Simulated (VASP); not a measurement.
# SiO2 (P3_221) in VASP: relaxation of cell and atoms with r2SCAN

Aim: the relaxation of cell and atoms of SiO2 with r2SCAN.

Program: VASP 6.6.1. These are calculated values, not measurements. Logs are shortened: lines on timing, memory, paths and dates and some standing lists are left out, and cuts for length are marked.

## 1. The structure

The structure is trigonal, space group P3_221 (No. 154). Conventional cell: a = 4.917 Å, b = 4.917 Å, c = 5.432 Å, α = 90.00°, β = 90.00°, γ = 120.00°. Around Si (site symmetry 2) lie 4 O at 1.61 to 1.62 Å. O (site symmetry 1) has 2 Si at 1.61 to 1.62 Å as nearest neighbours.

The cell comes from a database or a generator and needn't be the stable form of this composition.

## 2. Relaxation of cell and atoms, r2SCAN

INCAR reads:

```
SYSTEM = SiO2
PREC = Accurate
ENCUT = 600
EDIFF = 1E-6
ISMEAR = 0
SIGMA = 0.02
LREAL = .FALSE.
LASPH = .TRUE.
NELM = 100
ALGO = Normal
ISIF = 3
LWAVE = .FALSE.
LCHARG = .FALSE.
METAGGA = R2SCAN
LMIXTAU = .TRUE.
IBRION = 2
NSW = 40
EDIFFG = -0.02
KPAR = 4
```

KPOINTS reads:

```
Automatic mesh
0
G
  6 6 4
  0 0 0
```

POSCAR reads:

```
SiO2
1.0
    4.9165578074      0.0000000000      0.0000000000
   -2.4582789037      4.2578639604      0.0000000000
    0.0000000000      0.0000000000      5.4316252501
Si O
3 6
Direct
    0.4687982300      0.0000000000      0.6666666667
    0.5312017700      0.5312017700      0.0000000000
    0.0000000000      0.4687982300      0.3333333333
    0.7314397900      0.1445383600      0.4521804000
    0.8554616400      0.5869014300      0.1188470667
    0.4130985700      0.2685602100      0.7855137333
    0.2685602100      0.4130985700      0.2144862667
    0.5869014300      0.8554616400      0.8811529333
    0.1445383600      0.7314397900      0.5478196000
```

Potentials or basis: VASP PAW PBE potentials, release 64 (Si, O).

Launch:

```sh
$ cat potpaw_PBE.64/Si/POTCAR potpaw_PBE.64/O/POTCAR > POTCAR
$ mpirun -np 4 vasp_std > vasp.out
```

OUTCAR:

```text
SYSTEM = SiO2
   PREC = Accurate
   ENCUT = 600
   EDIFF = 1E-6
   ISMEAR = 0
   LREAL = .FALSE.
   LASPH = .TRUE.
   NELM = 100
   ISIF = 3
   METAGGA = R2SCAN
   IBRION = 2
   NSW = 40
   EDIFFG = -0.02

 ion  position               nearest neighbor table
   1  0.469  0.000  0.667-   6 1.61   9 1.61   8 1.62   4 1.62   2 3.06   2 3.06   3 3.06   3 3.06

   2  0.531  0.531  0.000-   5 1.61   8 1.61   7 1.62   6 1.62   3 3.06   3 3.06   1 3.06   1 3.06

   3  0.000  0.469  0.333-   7 1.61   4 1.61   5 1.62   9 1.62   2 3.06   2 3.06   1 3.06   1 3.06

   4  0.731  0.145  0.452-   3 1.61   1 1.62
   5  0.855  0.587  0.119-   2 1.61   3 1.62
   6  0.413  0.269  0.786-   1 1.61   2 1.62
   7  0.269  0.413  0.214-   3 1.61   2 1.62
   8  0.587  0.855  0.881-   2 1.61   1 1.62
   9  0.145  0.731  0.548-   1 1.61   3 1.62

  LATTYP: Found a hexagonal cell.
 ALAT       =     4.9165578074
 C/A-ratio  =     1.1047617994

  Lattice vectors:

 A1 = (   4.9165578074,   0.0000000000,   0.0000000000)
 A2 = (  -2.4582789037,   4.2578639604,   0.0000000000)
 A3 = (   0.0000000000,   0.0000000000,   5.4316252501)

Analysis of symmetry for initial positions (statically):
=====================================================================
 Subroutine PRICEL returns:
 Original cell was already a primitive cell.

 Routine SETGRP: Setting up the symmetry group for a
 hexagonal supercell.

 Subroutine GETGRP returns: Found  6 space group operations
 (whereof  2 operations were pure point group operations)
 out of a pool of 24 trial point group operations.

The static configuration has the point symmetry C_2 .
 The point group associated with its full space group is D_3 .

Analysis of symmetry for dynamics (positions and initial velocities):
=====================================================================
 Subroutine PRICEL returns:
 Original cell was already a primitive cell.

 Routine SETGRP: Setting up the symmetry group for a
 hexagonal supercell.

 Subroutine GETGRP returns: Found  6 space group operations
 (whereof  2 operations were pure point group operations)
 out of a pool of 24 trial point group operations.

The dynamic configuration has the point symmetry C_2 .
 The point group associated with its full space group is D_3 .

 Subroutine INISYM returns: Found  6 space group operations
 (whereof  2 operations are pure point group operations),
 and found     1 'primitive' translations

[... 116 lines left out ...]
   TEBEG  =    0.0;   TEEND  =   0.0 temperature during run
   PSTRESS=    0.0 pullay stress
   NELECT =      48.0000    total number of electrons
   NUPDOWN=      -1.0000    fix difference up-down
   EMIN   =  10.00;   EMAX   =-10.00  energy-range for DOS
   EFERMI =   0.00;   METHOD = LEGACY
   ISMEAR =     0;   SIGMA  =   0.02  broadening in eV -4-tet -1-fermi 0-gaus
   EFERMI_NEDOS =   21; number of points for ismear=-14 and -15
   IALGO  =     38    algorithm
   IMIX   =      4    mixing-type and parameters
     AMIX     =   0.40;   BMIX     =  1.00
     AMIX_MAG =   1.60;   BMIX_MAG =  1.00
  volume/ion in A,a.u.               =      12.63        85.26
  Fermi-wavevector in a.u.,A,eV,Ry     =   1.228083  2.320740 20.520137  1.508187
  Thomas-Fermi vector in A             =   2.363022
   LORBIT       =      0    0 simple, 1 ext, 2 COOP (PROOUT), +10 PAW based schemes
   METAGGA = R2SCAN    functional components
   LHFCALC =     F    Hartree Fock is set to
   AEXX    =    0.0000 exact exchange contribution
   IVDW    =     0    specifies the selected vdW correction
   LEPSILON=     F    determine dielectric tensor
   LRPA    =     F    only Hartree local field effects (RPA)
 conjugate gradient relaxation of ions
 non-spin polarized calculation
 Gauss-broadening in eV      SIGMA  =   0.02
  energy-cutoff  :      600.00
  volume of cell :      113.71
 maximum number of plane-waves:      3820
 NGX is ok and might be reduce to    40
   NGX = 19   NGY = 19   NGZ = 21

 number of electron      48.0000009 magnetization

 Free energy of the ion-electron system (eV)
  ---------------------------------------------------
  ext. energy  EPLUGINS =         0.00000000
  ---------------------------------------------------
  free energy    TOTEN  =       -89.45702827 eV

  energy without entropy =      -89.45702827  energy(sigma->0) =      -89.45702827

 E-fermi :   0.7442     XC(G=0):  -9.6937

 val. band max:        0.5925890710   @ k =   0.3333   0.3333   0.0000
 cond. band min:       7.1954458579   @ k =   0.0000   0.0000   0.0000
 fundamental gap:      6.6028567869
 Fermi energy:         0.7442098472

 k-point     1 :       0.0000    0.0000    0.0000
  band No.  band energies     occupation
      1     -19.7937      2.00000
      2     -18.2970      2.00000
      3     -18.2970      2.00000
      4     -17.6648      2.00000
      5     -17.6387      2.00000
      6     -17.6387      2.00000
[... 757 lines left out ...]
     28      11.5017      0.00000
     29      11.5082      0.00000

------------------------ aborting loop because EDIFF is reached ----------------------------------------

  FORCE on cell =-STRESS in cart. coord.  units (eV):
  Direction    XX          YY          ZZ          XY          YZ          ZX
  --------------------------------------------------------------------------------------
  -------------------------------------------------------------------------------------
  Total        0.0708293      0.0708293     -0.0982198      0.0000000      0.0000000      0.0000000
  in kB        0.9980229      0.9980229     -1.3839703      0.0000000      0.0000000      0.0000000
  external PRESSURE =       0.2040252 kB  Pullay stress =       0.0000000 kB

 VOLUME and BASIS-vectors are now :
 -----------------------------------------------------------------------------
  energy-cutoff  :      600.00
  volume of cell :      113.71
      direct lattice vectors                 reciprocal lattice vectors
     4.916557807  0.000000000  0.000000000     0.203394334  0.117429773  0.000000000
    -2.458278904  4.257863960  0.000000000     0.000000000  0.234859547  0.000000000
     0.000000000  0.000000000  5.431625250     0.000000000  0.000000000  0.184106958

 POSITION                                       TOTAL-FORCE (eV/Angst)
 -----------------------------------------------------------------------------------
      2.30487      0.00000      3.62108         0.015679     -0.000000     -0.000000
      1.30584      2.26178      0.00000        -0.007840     -0.013578     -0.000000
     -1.15244      1.99608      1.81054        -0.007840      0.013578     -0.000000
      3.24085      0.61542      2.45607        -0.005682     -0.002812     -0.016377
      2.76316      2.49895      0.64553         0.005276     -0.003515     -0.016377
      1.37083      1.14349      4.26662         0.000406      0.006326     -0.016377
      0.30488      1.75892      1.16501         0.005276      0.003515      0.016377
      0.78257      3.64244      4.78609        -0.005682      0.002812      0.016377
     -1.08745      3.11437      2.97555         0.000406     -0.006326      0.016377
 -----------------------------------------------------------------------------------
    total drift:                                0.000000      0.000000     -0.000000

  FREE ENERGIE OF THE ION-ELECTRON SYSTEM (eV)
  ---------------------------------------------------
  free  energy   TOTEN  =       -89.4570282687 eV

  energy  without entropy=      -89.4570282687  energy(sigma->0) =      -89.45702827

 reached required accuracy - stopping structural energy minimisation
```

OSZICAR:

```text
N       E                     dE             d eps       ncg     rms          rms(c)
DAV:   1     0.318921448081E+03    0.31892E+03   -0.28345E+04  1392   0.175E+03
DAV:   2    -0.899633576179E+02   -0.40888E+03   -0.39853E+03  1823   0.364E+02
DAV:   3    -0.112860846933E+03   -0.22897E+02   -0.22823E+02  1627   0.967E+01
DAV:   4    -0.113151537171E+03   -0.29069E+00   -0.29026E+00  1640   0.118E+01
[... 13 lines left out ...]
DAV:  18    -0.894569412122E+02   -0.12358E-03   -0.11649E-04  1512   0.110E-01    0.114E-02
DAV:  19    -0.894570286546E+02   -0.87442E-04   -0.29706E-05  1542   0.542E-02    0.881E-03
DAV:  20    -0.894570265755E+02    0.20790E-05   -0.12019E-06  1041   0.104E-02    0.556E-03
DAV:  21    -0.894570281221E+02   -0.15466E-05   -0.79676E-07  1011   0.730E-03    0.240E-03
DAV:  22    -0.894570282687E+02   -0.14658E-06   -0.38149E-07  1006   0.555E-03
   1 F= -.89457028E+02 E0= -.89457028E+02  d E =-.894570E+02
```

It took 67 s on 4 MPI ranks of Intel Xeon 6975P-C (Granite Rapids), shared host; peak memory 0.31 GiB.

What came out:

```
Free energy                  : -89.4570 eV
Pressure after relaxing      : 0.0 GPa
Largest force after relaxing : 0.018 eV/Å
Band gap on the k mesh       : 6.60 eV, indirect (least direct gap 6.91 eV)
```

Forces in eV/Å, atoms in the order of the input:
```
Si   0.016  0.000  0.000
Si  -0.008 -0.014  0.000
Si  -0.008  0.014  0.000
O   -0.006 -0.003 -0.016
O    0.005 -0.004 -0.016
O    0.000  0.006 -0.016
O    0.005  0.004  0.016
O   -0.006  0.003  0.016
O    0.000 -0.006  0.016
```

Final structure:
```cif
data_structure
_symmetry_space_group_name_H-M 'P 1'
_symmetry_Int_Tables_number 1
_cell_length_a 4.9166
_cell_length_b 4.9166
_cell_length_c 5.4316
_cell_angle_alpha 90.000
_cell_angle_beta 90.000
_cell_angle_gamma 120.000
_cell_volume 113.71
loop_
_atom_site_label
_atom_site_type_symbol
_atom_site_fract_x
_atom_site_fract_y
_atom_site_fract_z
_atom_site_occupancy
Si1 Si 0.46880 0.00000 0.66667 1
Si2 Si 0.53120 0.53120 0.00000 1
Si3 Si 0.00000 0.46880 0.33333 1
O1 O 0.73144 0.14454 0.45218 1
O2 O 0.85546 0.58690 0.11885 1
O3 O 0.41310 0.26856 0.78551 1
O4 O 0.26856 0.41310 0.21449 1
O5 O 0.58690 0.85546 0.88115 1
O6 O 0.14454 0.73144 0.54782 1
```

Levels at points of the mesh, in eV from the valence-band top:
```csv
k point,band 21,band 22,band 23,band 24,band 25,band 26,band 27,band 28
"(0.00, 0.00, 0.00)",-1.02,-0.68,-0.30,-0.30,6.60,10.09,10.09,10.58
"(0.50, 0.00, 0.00)",-1.04,-0.78,-0.27,-0.03,8.97,9.71,10.51,10.53
"(0.00, 0.00, 0.50)",-1.21,-0.22,-0.22,-0.09,8.60,8.60,9.74,10.60
"(0.50, 0.00, 0.50)",-0.89,-0.84,-0.60,-0.19,9.79,10.21,10.33,10.53
```

Caveat: the relaxation stopped at its first step, so nothing moved; the PAW data sets were made with another functional, which shifts forces and pressure a little. r2SCAN opens gaps a little over a GGA but as a rule still falls short of measured ones.

## 3. The reference run

An earlier run on the cell as given: functional PBE; potentials or basis VASP PAW PBE potentials, release 64 (Si, O); cutoff 520 eV; k mesh 6 × 6 × 5; occupations fermi-dirac, width 0.05 eV; no spin polarisation.

- Pressure: 5.7 GPa
- Largest force: 0.280 eV/Å
- Band gap on the k mesh: 5.95 eV, indirect (least direct gap 6.25 eV)
